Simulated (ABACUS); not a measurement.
**VS under changes of volume**

One of the cells (13.972 Å³/atom); the others are scaled copies at fixed shape and fractional positions:

```xyz
4
Lattice="3.3400 0.0000 0.0000 -1.6700 2.8925 0.0000 0.0000 0.0000 5.7850" Properties=species:S:1:pos:R:3 pbc="T T T"
V     0.0000    0.0000    2.8925
V     0.0000    0.0000    0.0000
S     1.6700    0.9642    4.3388
S     0.0000    1.9283    1.4463
```

* Program: ABACUS 3.10.1
* Functional: PBE
* Potentials or basis: PseudoDojo NC SR 0.4.1 PBE standard
* Cutoff: 1143 eV
* Density cutoff: 4572 eV
* Basis: plane waves
* k mesh: 9 × 9 × 5
* Occupations: fermi-dirac, width 0.05 eV
* Spin: collinear spin, ferromagnetic start
* Starting moments: [2.0, 2.0, 0.0, 0.0] μB

| volume (Å³/atom) | energy over the lowest point (meV/atom) | pressure (GPa) | moment (μB per cell) |
| --- | --- | --- | --- |
| 13.134 | 8.82 | 6.3 | 0.00 |
| 13.413 | 1.30 | 2.5 | 0.00 |
| 13.693 | 0.00 | -0.8 | 0.00 |
| 13.972 | 4.27 | -3.8 | 0.00 |
| 14.252 | 13.49 | -6.5 | 0.00 |
| 14.531 | ? | ? | ? |
| 14.811 | 33.75 | -2.8 | 3.37 |

Question: What does the run at 14.531 Å³/atom give?

Answer: Energy over the lowest point 29.59 meV/atom; pressure -2.4 GPa; moment 2.92 μB per cell.

The energies don't lie on one smooth curve, so no fit is given. The run at 14.811 Å³/atom lies farthest off; its moment of 3.37 μB against 0.00 to 2.92 μB shows that it ended in another magnetic state.

Energies are extrapolated to zero smearing.

Caveats: there are fewer bands than atomic start orbitals, so a level may be missed at k points of high symmetry.

Timing: 7 timed runs behind this (PBE equation of state; inputs of 4 atoms) took 91 s to 3.7 min of wall time each (median 2 min), on 4 MPI ranks of Intel Xeon Platinum 8259CL (Skylake/Cascade Lake). Launch command: `OMP_NUM_THREADS=1 mpirun -np 4 abacus > log`. The hosts were shared, so the times are rough.
